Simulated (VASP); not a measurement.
TaRu: single point with PBEsol

Crystal: TaRu.

```
CELL_PARAMETERS angstrom
3.18700 0.00000 0.00000
0.00000 3.18700 0.00000
0.00000 0.00000 3.18700
ATOMIC_POSITIONS crystal
Ta 0.50000 0.50000 0.50000
Ru 0.00000 0.00000 0.00000
```

| Property | Result |
| --- | --- |
| Program | VASP 6.6.1 |
| Task | single point |
| Functional | PBEsol |
| Potentials or basis | VASP PAW PBE potentials, release 64 (Ta_pv, Ru_pv) |
| Cutoff | 520 eV |
| k mesh | 16 × 16 × 16 |
| Occupations | gaussian, width 0.15 eV |
| Spin | no spin polarisation |

The pressure is -10.9 GPa and the band gap on the k mesh is none (metal or under the smearing width).

Levels at points of the mesh, in eV from the Fermi level:
| k point | band 8 | band 9 | band 10 | band 11 | band 12 | band 13 | band 14 | band 15 | band 16 | band 17 |
| --- | --- | --- | --- | --- | --- | --- | --- | --- | --- | --- |
| (0.00, 0.00, 0.00) | -5.82 | -5.82 | -2.33 | -2.33 | -2.33 | 0.98 | 0.98 | 3.99 | 3.99 | 3.99 |
| (0.50, 0.00, 0.00) | -4.69 | -3.81 | -2.33 | -2.33 | -2.33 | -1.36 | -0.04 | -0.04 | 0.76 | 2.25 |
| (0.50, 0.50, 0.00) | -5.88 | -4.01 | -4.01 | -0.36 | 0.07 | 0.48 | 0.48 | 1.59 | 4.01 | 4.26 |
| (0.50, 0.50, 0.50) | -3.71 | -3.71 | -2.93 | -2.93 | -2.93 | -0.29 | -0.29 | 4.19 | 4.19 | 6.91 |

Run time: 64 s on 1 thread of Intel(R) Xeon(R) Platinum 8259CL CPU @ 2.50GHz (Skylake/Cascade Lake), on a shared host, peak memory 0.23 GiB.

Caveat: the PAW data sets were made with another functional, which shifts forces and pressure a little. Spin-orbit coupling is left out, which matters for the levels of Ta.
